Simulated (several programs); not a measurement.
## What each method gives for SrGaSnH (P3m1)

SrGaSnH (P3m1) from a database structure, relaxed with r2SCAN in the unnamed code, was computed with several methods. The symmetry is P3m1 (No. 156, trigonal); conventional cell a = 4.449 Å, c = 5.150 Å, 22.07 Å³ an atom. Around Sr lie 3 H at 2.59 Å; around Ga lie 1 H at 1.71 Å and 3 Sn at 2.67 Å; around Sn lie 3 Ga at 2.67 Å; around H lie 1 Ga at 1.71 Å and 3 Sr at 2.59 Å. The values are computed, spin-unpolarised, and not measurements.

```cif
data_structure
_symmetry_space_group_name_H-M 'P 1'
_symmetry_Int_Tables_number 1
_cell_length_a 4.4493
_cell_length_b 4.4493
_cell_length_c 5.1496
_cell_angle_alpha 90.000
_cell_angle_beta 90.000
_cell_angle_gamma 120.000
_cell_volume 88.28
loop_
_atom_site_label
_atom_site_type_symbol
_atom_site_fract_x
_atom_site_fract_y
_atom_site_fract_z
_atom_site_occupancy
Sr1 Sr 0.00000 0.00000 0.00210 1
Ga1 Ga 0.66667 0.33333 0.59967 1
Sn1 Sn 0.33333 0.66667 0.45513 1
H1 H 0.66667 0.33333 0.93241 1
```

Gaps and times are for a single point on this cell; volume and bulk modulus come from each method's own relaxation or energy curve at fixed shape, which is too stiff where a cell has free coordinates or axes. Times are rough, from shared hosts (Arm Neoverse V1; Arm Neoverse V2), and each method has its own mesh and cell size. A dagger marks a closed or tiny gap in a crystal that DFT finds insulating: a failure of the method or a wrong SCF state. A double dagger marks a value from a curve with shape and coordinates held. A star marks a curve whose lowest point is an end point. PM6 (MOPAC), PM7 (MOPAC), GFN1-xTB (tblite) treat a cluster of cells at its zone centre, which samples few k points: where these miss a band edge, the gap comes out too large for that reason alone. Gaps from k meshes are read at a limited set of points (mesh, symmetry points, PBE's band edges), so each method's own least gap may be somewhat smaller. xTB and the PM methods were fitted mostly to molecules, and can miss a solid's gap by electronvolts. Minimal bases can be far off for gaps. Times of the plane-wave ladder aren't listed, since it ran on unlike processors and cards. GLLB-SC's gap includes the derivative discontinuity. G0W0 is at finite bands, cutoff and mesh. d marks a direct gap, i an indirect one (no mark: not told apart), a dash a value that wasn't computed or didn't pass its checks.

```json
{"method": "PBEsol", "kind": "semilocal", "gap (eV)": "–", "own volume (Å³/atom)": "21.23", "bulk modulus (GPa)": "–", "atoms computed": "4", "processor time": "–"}
{"method": "light PBE (260 eV and a coarse mesh)", "kind": "light plane-wave", "gap (eV)": "0.44 i", "own volume (Å³/atom)": "–", "bulk modulus (GPa)": "–", "atoms computed": "4", "processor time": "2.3 s"}
{"method": "PM6 (MOPAC)", "kind": "semi-empirical", "gap (eV)": "3.77", "own volume (Å³/atom)": "–", "bulk modulus (GPa)": "–", "atoms computed": "cluster", "processor time": "–"}
{"method": "PM7 (MOPAC)", "kind": "semi-empirical", "gap (eV)": "2.58", "own volume (Å³/atom)": "–", "bulk modulus (GPa)": "–", "atoms computed": "cluster", "processor time": "–"}
{"method": "GFN1-xTB (tblite)", "kind": "tight binding", "gap (eV)": "0.00†", "own volume (Å³/atom)": "22.16‡", "bulk modulus (GPa)": "43‡", "atoms computed": "cluster", "processor time": "–"}
{"method": "LDA", "kind": "semilocal", "gap (eV)": "0.37 d", "own volume (Å³/atom)": "–", "bulk modulus (GPa)": "–", "atoms computed": "4", "processor time": "–"}
{"method": "PBE", "kind": "semilocal", "gap (eV)": "0.46 i", "own volume (Å³/atom)": "22.51", "bulk modulus (GPa)": "44‡", "atoms computed": "4", "processor time": "–"}
{"method": "PBE/SZV (CP2K)", "kind": "small basis", "gap (eV)": "0.04 i", "own volume (Å³/atom)": "24.31*‡", "bulk modulus (GPa)": "44*‡", "atoms computed": "4", "processor time": "–"}
{"method": "r2SCAN", "kind": "semilocal", "gap (eV)": "0.76 i", "own volume (Å³/atom)": "22.07", "bulk modulus (GPa)": "50‡", "atoms computed": "4", "processor time": "–"}
{"method": "PBE/DZVP (CP2K)", "kind": "small basis", "gap (eV)": "0.41 i", "own volume (Å³/atom)": "22.87‡", "bulk modulus (GPa)": "44‡", "atoms computed": "4", "processor time": "–"}
{"method": "GLLB-SC (GPAW)", "kind": "model potential", "gap (eV)": "0.89", "own volume (Å³/atom)": "–", "bulk modulus (GPa)": "–", "atoms computed": "4", "processor time": "–"}
{"method": "PBE+SOC", "kind": "semilocal", "gap (eV)": "0.31 i", "own volume (Å³/atom)": "–", "bulk modulus (GPa)": "–", "atoms computed": "4", "processor time": "–"}
{"method": "PBE/single zeta (GPAW)", "kind": "small basis", "gap (eV)": "0.68 d", "own volume (Å³/atom)": "–", "bulk modulus (GPa)": "–", "atoms computed": "4", "processor time": "–"}
{"method": "HSE06", "kind": "hybrid", "gap (eV)": "0.89 i", "own volume (Å³/atom)": "–", "bulk modulus (GPa)": "–", "atoms computed": "4", "processor time": "–"}
{"method": "PBE0", "kind": "hybrid", "gap (eV)": "1.47 i", "own volume (Å³/atom)": "–", "bulk modulus (GPa)": "–", "atoms computed": "4", "processor time": "–"}
{"method": "G0W0@r2SCAN (80 eV screening cutoff)", "kind": "many-body", "gap (eV)": "0.93", "own volume (Å³/atom)": "–", "bulk modulus (GPa)": "–", "atoms computed": "4", "processor time": "–"}
{"method": "G0W0@PBE (120 eV screening cutoff)", "kind": "many-body", "gap (eV)": "0.80", "own volume (Å³/atom)": "–", "bulk modulus (GPa)": "–", "atoms computed": "4", "processor time": "–"}
```

Against HSE06 (0.89 eV) and with closed or daggered gaps left aside, the nearest gap at the points sampled is that of GLLB-SC (GPAW) (0.00 eV) and the farthest that of PM6 (MOPAC) (+2.88 eV). HSE06 is only a yardstick of convenience, and nearness to it can be luck.

Volumes against r2SCAN's: PBEsol -3.8 %, PBE +2.0 %.

Runs without a result: GFN2-xTB (tblite) (single point).

Only the rows marked +SOC include spin-orbit coupling.
